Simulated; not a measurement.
# SnS2 (Berndtite-2T) (P-3m1): a series of runs

Runs on SnS2 (Berndtite-2T). Level: rPW86-PBE. Tasks: single point, equation of state.

All numbers are computed with an electronic-structure code; they aren't measurements. Logs are shortened: lines on timing, memory, paths and dates and some standing lists are left out, and cuts for length are marked.

## Step 1: The crystal as given

It takes space group P-3m1 (No. 164, trigonal). Conventional cell: a = 3.639 Å, b = 3.639 Å, c = 5.868 Å, α = 90.00°, β = 90.00°, γ = 120.00°. Sn (site symmetry -3m) is surrounded by 6 S at 2.56 Å. Around S (site symmetry 3m) lie 3 Sn at 2.56 Å.

## Step 2: Single point, rPW86-PBE, 21.09 Å³/atom (volume scaled by 0.94)

File input.yaml:

```yaml
crystal:
  lattice:
    - [3.5647138496, 0.0, 0.0]
    - [-1.7823569248, 3.087132751, 0.0]
    - [0.0, 0.0, 5.7482112859]
  atoms:
    - { symbol: Sn, position: [0.0, 0.0, 0.0] }
    - { symbol: S, position: [0.6666666667, 0.3333333333, 0.75] }
    - { symbol: S, position: [0.3333333333, 0.6666666667, 0.25] }
hamiltonian:
  xc: { exchange: rpw86, correlation: pbe }
  pseudopotentials: { kind: paw }
kpoints:
  mp_grid: { grid: [8, 8, 5] }
scf:
  occupations: { method: fermi_dirac, width: 0.05 }
output:
  forces: true
  stress: true
  eigenvalues: true
```

Potentials or basis: built-in PAW.

Command:

```console
> dft run input.yaml --threads 2 --pin off --max-ram 5120MiB --backend cpu --events-out ev --progress --plain --runs-dir out
```

Output:

```text
Warning: RAYON_NUM_THREADS=2 ignored (pool sized by the plan → 2); use --threads N
Engine: dft, aarch64-unknown-linux-gnu
Pseudopotentials: kind: paw
Pseudopotential: Sn, paw, valence charge 14, recommended cutoff 420 eV (normal), Sn.paw
Pseudopotential: S, paw, valence charge 6, recommended cutoff 420 eV (normal), S.paw
Functional definition: unnamed
  exchange = rpw86_x
  correlation = pbe_c
Crystal: 3 atoms, lattice volume = 63.258 Å³
Basis set: ecut = 420 eV, 1237 PW (Γ), exchange–correlation on 48×48×80 points (8 copies of the dense FFT grid, shifted against one another)
Bands: 17, of which v1, the nominal top of the filled ones, is band 13 counted from 1 (12 counted from 0)
Symmetry: 12 space group operations
Space group: P-3m1 (ITA 164), of the structure as read, at distance tolerance 4.0e-5 Å
k-points: 40 of 320
Non-local potential: Sn, projectors of the file, l = 0: 2, l = 1: 2, l = 2: 2, l = 3: 2
Non-local potential: S, projectors of the file, l = 0: 2, l = 1: 2, l = 2: 2
PAW form: soft (Blöchl's): semilocal exchange-correlation on the pseudo side does not see the compensation charge
PAW frozen core: Sn, regenerated for the run's functional, and the local potential with it (the file was generated under x = pbe(κ = 0.804, μ = 0.2195149727645171), c = pbe(β = 0.06672455060314922))
PAW frozen core: S, regenerated for the run's functional, and the local potential with it (the file was generated under x = pbe(κ = 0.804, μ = 0.2195149727645171), c = pbe(β = 0.06672455060314922))
PAW one-centre angular grid: Sn, 590 points (default); XC on 96 Gauss nodes
PAW one-centre angular grid: S, 110 points (default); XC on 64 Gauss nodes
Initial density: superposition of atomic densities (neutral atoms: chi_scale 0, normalization atom), corrected by the library's trained network
Initial wavefunctions: pseudopotential atomic-orbital guess
Functional: x = rpw86, c = pbe(β = 0.06672455060314922)
SCF iter   1: F=—  HF=-7906.772128 eV  |F-HF|=—  |Δ(HF+E_count)|=         —  Δρ=5.48e-3  dr2=2.85e-2  ethr=1.77e-3  ⟨swp⟩=6.3  Hψ=4053  notcnv=0
preconditioner: auto → Resta (q_TF=auto, 2.353 Å⁻¹)  ε∞=3.1  [insulator: Δε(μ)=1.669 eV  Ē_g=16.451 eV  σ=0.050 eV  W_gap=1.00  n_scr=22 (ndim 8)  ℏωp=23.8 eV  f_vac=0.016  D(μ)=0.00/eV (n_scr^D=0)  ε∞_Penn≈3.1]
SCF iter   2: F=—  HF=-7906.762758 eV  |F-HF|=—  |Δ(HF+E_count)|=   9.37e-3  Δρ=2.00e-3  dr2=2.43e-3  ethr=1.09e-4  ⟨swp⟩=2.4  Hψ=1323  notcnv=0
SCF iter   3: F=—  HF=-7906.762011 eV  |F-HF|=—  |Δ(HF+E_count)|=   7.48e-4  Δρ=6.05e-4  dr2=2.29e-4  ethr=9.36e-6  ⟨swp⟩=2.0  Hψ=934  notcnv=0
SCF iter   4: F=—  HF=-7906.761952 eV  |F-HF|=—  |Δ(HF+E_count)|=   5.83e-5  Δρ=1.46e-4  dr2=1.42e-5  ethr=8.80e-7  ⟨swp⟩=2.1  Hψ=1001  notcnv=0
SCF iter   5: F=—  HF=-7906.762114 eV  |F-HF|=—  |Δ(HF+E_count)|=   1.62e-4  Δρ=2.93e-5  dr2=4.69e-7  ethr=5.46e-8  ⟨swp⟩=2.6  Hψ=1211  notcnv=0
SCF iter   6: F=-7906.762114 eV  HF=-7906.762114 eV  |F-HF|=6.90e-9  |Δ(HF+E_count)|=   1.19e-7  Δρ=5.92e-6  dr2=1.80e-8  ethr=3.85e-10  ⟨swp⟩=6.5  Hψ=3425  notcnv=0
SCF 1 converged in 6 iterations: F = -7906.762114 eV  dr2 = 1.80e-8
SCF converged after 6 iterations
Free energy (F): -7906.762114 eV
Harris-Foulkes:  -7906.762114 eV  (|F-HF|=6.90e-9)
Internal energy: -7906.762114 eV  (E = F + TS)
E sigma→0 (E₀):  -7906.762114 eV
Entropy (-TS):   -0.000000 eV (-0.000 meV/atom)
Fermi energy:    8.350908 eV
--- Per-component energies (eV) ---
  E_band       = -96.413576
  E_kinetic    = 407.575906
  E_local      = -1533.442967  (includes V_loc(G=0)·N_el)
  E_nonlocal   = 25.533692
  E_hartree    = 825.253155
  E_xc         = -582.437919
  E_vxc        = -270.963385  (∫ρ·V_xc dr)
  E_paw        = -5416.044438  (= ΣΔE_a)
  E_vpaw       = -375.626525  (= ΣTr[D̂ρ^β])
  E_aug_tail   = 0.000003  (compensation charges beyond the density's cutoff)
  E_ewald      = -1632.993659
  E_core_change = -0.205887  (= ΣΔE_core)
  E_smearing   = -0.000000  (= −TS)
  E_closure    = 0.000000  (closes the sum)
  Σ components = -7906.762114   (vs F -7906.762114, Δ=0.00e0)
--- Forces (eV/Å), atoms counted from 1 ---
  atom   1  Sn     0.00000000    -0.00000000     0.00000000
  atom   2  S     -0.00000000    -0.00000000    -1.21845809
  atom   3  S      0.00000000     0.00000000     1.21845809
  max |Σ_I F_I| component: 2.96e-31 eV/Å
--- Stress (GPa, compression-positive) ---
       15.461458      -0.000000       0.000000
       -0.000000      15.461458       0.000000
        0.000000       0.000000      12.770209
  P = ⅓ Tr σ = 14.5644 GPa (145.644 kbar)
--- Band table (eV; the first three rows and the last of 40) ---
  k-point 0: bands = ["-13.4990", "-13.4990", "-13.4339", "-13.4019", "-13.4019", "-6.8170", "-4.5099", "1.7084", "6.8242", "6.8242", "7.1558", "7.1558", "7.5495", "9.8707", "11.3588", "13.1529", "13.1529"]
  k-point 1: bands = ["-13.4990", "-13.4990", "-13.4337", "-13.4019", "-13.4019", "-6.7586", "-4.6552", "2.0762", "6.7734", "6.7840", "6.7840", "7.2164", "7.2164", "10.3931", "11.4031", "13.0450", "13.0450"]
  k-point 2: bands = ["-13.4990", "-13.4990", "-13.4336", "-13.4019", "-13.4019", "-6.6492", "-4.8947", "2.8596", "5.5956", "6.7362", "6.7362", "7.2979", "7.2979", "10.9619", "11.4768", "12.8816", "12.8816"]
  k-point 39: bands = ["-13.5553", "-13.5023", "-13.4232", "-13.3918", "-13.3643", "-4.1954", "-3.8945", "0.1764", "2.9783", "3.3579", "4.1315", "6.8793", "7.1539", "10.6313", "13.1287", "13.3477", "14.8079"]
```

It took 2.6 s on 2 threads of Arm Neoverse N1, shared host; peak memory 0.4 GiB.

Results:

* Free energy: -7906.7621 eV
* Pressure: 14.6 GPa
* Largest force: 1.218 eV/Å
* Band gap on the k mesh: 1.60 eV, indirect (least direct gap 2.10 eV)

Caveat: odd divisions of the mesh miss points on the zone boundary, where band edges often lie, so the gap on the mesh can be too wide; spin-orbit coupling is left out, which moves the levels of the heavy elements; the PAW data sets come from PBE, with cores solved anew for the run's functional, which leaves a small shift of forces and pressure; forces of over 1 eV/Å show positions far from the minimum, so gaps and moduli don't describe the material at rest.

## Step 3: Single point, rPW86-PBE, 21.53 Å³/atom (volume scaled by 0.96)

input.yaml: that of step 2 with these lines changed.

```diff
@@ -2,5 +2,5 @@
   lattice:
-    - [3.5647138496, 0.0, 0.0]
-    - [-1.7823569248, 3.087132751, 0.0]
-    - [0.0, 0.0, 5.7482112859]
+    - [3.5898182954, 0.0, 0.0]
+    - [-1.7949091477, 3.1088738388, 0.0]
+    - [0.0, 0.0, 5.7886929809]
   atoms:
```

Potentials or basis: built-in PAW.

Command:

```console
> dft run input.yaml --threads 2 --pin off --max-ram 5120MiB --backend cpu --events-out ev --progress --plain --runs-dir out
```

Wall time 2.6 s (2 threads of Arm Neoverse N1, shared host); peak memory 0.4 GiB.

Results (log left out):

```
Free energy            : -7906.8735 eV
Pressure               : 12.0 GPa
Largest force          : 0.973 eV/Å
Band gap on the k mesh : 1.55 eV, indirect (least direct gap 2.04 eV)
```

Caveat: odd divisions of the mesh miss points on the zone boundary, where band edges often lie, so the gap on the mesh can be too wide; spin-orbit coupling is left out, which moves the levels of the heavy elements; the PAW data sets come from PBE, with cores solved anew for the run's functional, which leaves a small shift of forces and pressure.

## Step 4: Single point, rPW86-PBE, 21.98 Å³/atom (volume scaled by 0.98)

input.yaml: that of step 3 with these lines changed.

```diff
@@ -2,5 +2,5 @@
   lattice:
-    - [3.5898182954, 0.0, 0.0]
-    - [-1.7949091477, 3.1088738388, 0.0]
-    - [0.0, 0.0, 5.7886929809]
+    - [3.6145764453, 0.0, 0.0]
+    - [-1.8072882227, 3.1303150256, 0.0]
+    - [0.0, 0.0, 5.828616263]
   atoms:
@@ -20 +20,5 @@
   eigenvalues: true
+  write_density: true
+  write_potential: true
+  elf: true
+  volumetric_format: npy
```

Command:

```console
> dft run input.yaml --threads 2 --pin off --max-ram 5120MiB --backend cpu --events-out ev --progress --plain --runs-dir out
```

It took 3.7 s on 2 threads of Arm Neoverse N1, shared host; peak memory 0.41 GiB.

Results (log left out):

```
Free energy            : -7906.9646 eV
Pressure               : 9.7 GPa
Largest force          : 0.747 eV/Å
Band gap on the k mesh : 1.50 eV, indirect (least direct gap 1.99 eV)
```

Caveat: odd divisions of the mesh miss points on the zone boundary, where band edges often lie, so the gap on the mesh can be too wide; spin-orbit coupling is left out, which moves the levels of the heavy elements; the PAW data sets come from PBE, with cores solved anew for the run's functional, which leaves a small shift of forces and pressure.

## Step 5: Single point, rPW86-PBE, 22.43 Å³/atom

input.yaml: that of step 4 with these lines changed.

```diff
@@ -2,5 +2,5 @@
   lattice:
-    - [3.6145764453, 0.0, 0.0]
-    - [-1.8072882227, 3.1303150256, 0.0]
-    - [0.0, 0.0, 5.828616263]
+    - [3.639, 0.0, 0.0]
+    - [-1.8195, 3.1514664444, 0.0]
+    - [0.0, 0.0, 5.868]
   atoms:
```

Command:

```console
> dft run input.yaml --threads 2 --pin off --max-ram 5120MiB --backend cpu --events-out ev --progress --plain --runs-dir out
```

Run time: 3.8 s. Hardware: 2 threads of Arm Neoverse N1, shared host; peak memory 0.41 GiB.

It converged, with:

- Free energy: -7907.0374 eV
- Pressure: 7.7 GPa
- Largest force: 0.539 eV/Å
- Band gap on the k mesh: 1.45 eV, indirect (least direct gap 1.89 eV)

Caveat: odd divisions of the mesh miss points on the zone boundary, where band edges often lie, so the gap on the mesh can be too wide; spin-orbit coupling is left out, which moves the levels of the heavy elements; the PAW data sets come from PBE, with cores solved anew for the run's functional, which leaves a small shift of forces and pressure.

## Step 6: Single point, rPW86-PBE, 22.88 Å³/atom (volume scaled by 1.02)

input.yaml: that of step 5 with these lines changed.

```diff
@@ -2,5 +2,5 @@
   lattice:
-    - [3.639, 0.0, 0.0]
-    - [-1.8195, 3.1514664444, 0.0]
-    - [0.0, 0.0, 5.868]
+    - [3.6631000401, 0.0, 0.0]
+    - [-1.83155002, 3.1723376913, 0.0]
+    - [0.0, 0.0, 5.9068620597]
   atoms:
@@ -20,5 +20 @@
   eigenvalues: true
-  write_density: true
-  write_potential: true
-  elf: true
-  volumetric_format: npy
```

Potentials or basis: built-in PAW.

Command:

```console
> dft run input.yaml --threads 2 --pin off --max-ram 5120MiB --backend cpu --events-out ev --progress --plain --runs-dir out
```

It took 2.8 s on 2 threads of Arm Neoverse N1, shared host; peak memory 0.41 GiB.

It converged, with:

| Quantity | Value |
| --- | --- |
| Free energy | -7907.0938 eV |
| Pressure | 5.8 GPa |
| Largest force | 0.348 eV/Å |
| Band gap on the k mesh | 1.40 eV, indirect (least direct gap 1.77 eV) |

Caveat: odd divisions of the mesh miss points on the zone boundary, where band edges often lie, so the gap on the mesh can be too wide; spin-orbit coupling is left out, which moves the levels of the heavy elements; the PAW data sets come from PBE, with cores solved anew for the run's functional, which leaves a small shift of forces and pressure.

## Step 7: Single point, rPW86-PBE, 23.33 Å³/atom (volume scaled by 1.04)

input.yaml: that of step 6 with these lines changed.

```diff
@@ -2,5 +2,5 @@
   lattice:
-    - [3.6631000401, 0.0, 0.0]
-    - [-1.83155002, 3.1723376913, 0.0]
-    - [0.0, 0.0, 5.9068620597]
+    - [3.6868870705, 0.0, 0.0]
+    - [-1.8434435353, 3.192937864, 0.0]
+    - [0.0, 0.0, 5.9452193816]
   atoms:
```

Command:

```console
> dft run input.yaml --threads 2 --pin off --max-ram 5120MiB --backend cpu --events-out ev --progress --plain --runs-dir out
```

Run time: 2.9 s. Hardware: 2 threads of Arm Neoverse N1, shared host; peak memory 0.4 GiB.

The run converged. Its results:

```yaml
Free_energy: -7907.1354 eV
Pressure: 4.1 GPa
Largest_force: 0.172 eV/Å
Band_gap_on_the_k_mesh: 1.35 eV, indirect (least direct gap 1.66 eV)
```

Caveat: odd divisions of the mesh miss points on the zone boundary, where band edges often lie, so the gap on the mesh can be too wide; spin-orbit coupling is left out, which moves the levels of the heavy elements; the PAW data sets come from PBE, with cores solved anew for the run's functional, which leaves a small shift of forces and pressure.

## Step 8: Single point, rPW86-PBE, 23.78 Å³/atom (volume scaled by 1.06)

input.yaml: that of step 7 with these lines changed.

```diff
@@ -2,5 +2,5 @@
   lattice:
-    - [3.6868870705, 0.0, 0.0]
-    - [-1.8434435353, 3.192937864, 0.0]
-    - [0.0, 0.0, 5.9452193816]
+    - [3.7103710608, 0.0, 0.0]
+    - [-1.8551855304, 3.2132755961, 0.0]
+    - [0.0, 0.0, 5.983088042]
   atoms:
```

Command:

```console
> dft run input.yaml --threads 2 --pin off --max-ram 5120MiB --backend cpu --events-out ev --progress --plain --runs-dir out
```

Wall time 2.9 s (2 threads of Arm Neoverse N1, shared host); peak memory 0.41 GiB.

The run converged. Its results:

* Free energy: -7907.1637 eV
* Pressure: 2.6 GPa
* Largest force: 0.010 eV/Å
* Band gap on the k mesh: 1.31 eV, indirect (least direct gap 1.55 eV)

Caveat: odd divisions of the mesh miss points on the zone boundary, where band edges often lie, so the gap on the mesh can be too wide; spin-orbit coupling is left out, which moves the levels of the heavy elements; the PAW data sets come from PBE, with cores solved anew for the run's functional, which leaves a small shift of forces and pressure.

## Step 9: Equation of state, rPW86-PBE

Potentials or basis: built-in PAW.

No new run: the results of the series are fitted here.

What came out:

- Equilibrium volume: 24.70 Å³/atom (rough: see the caveat)
- Bulk modulus at fixed shape and positions: 63 GPa (rough)

Energy against volume, from the lowest point:
```tsv
volume (Å³/atom)	energy (meV/atom)
21.086	133.86
21.535	96.73
21.983	66.37
22.432	42.10
22.880	23.31
23.329	9.44
23.778	0.00
```

Caveat: the potentials were made for another functional, which shifts forces and pressure; the minimum lies near or beyond the end of the volumes run; the cell was scaled at fixed shape and fractional positions, which overstates the stiffness of a crystal with free parameters, most of all of layers and chains.
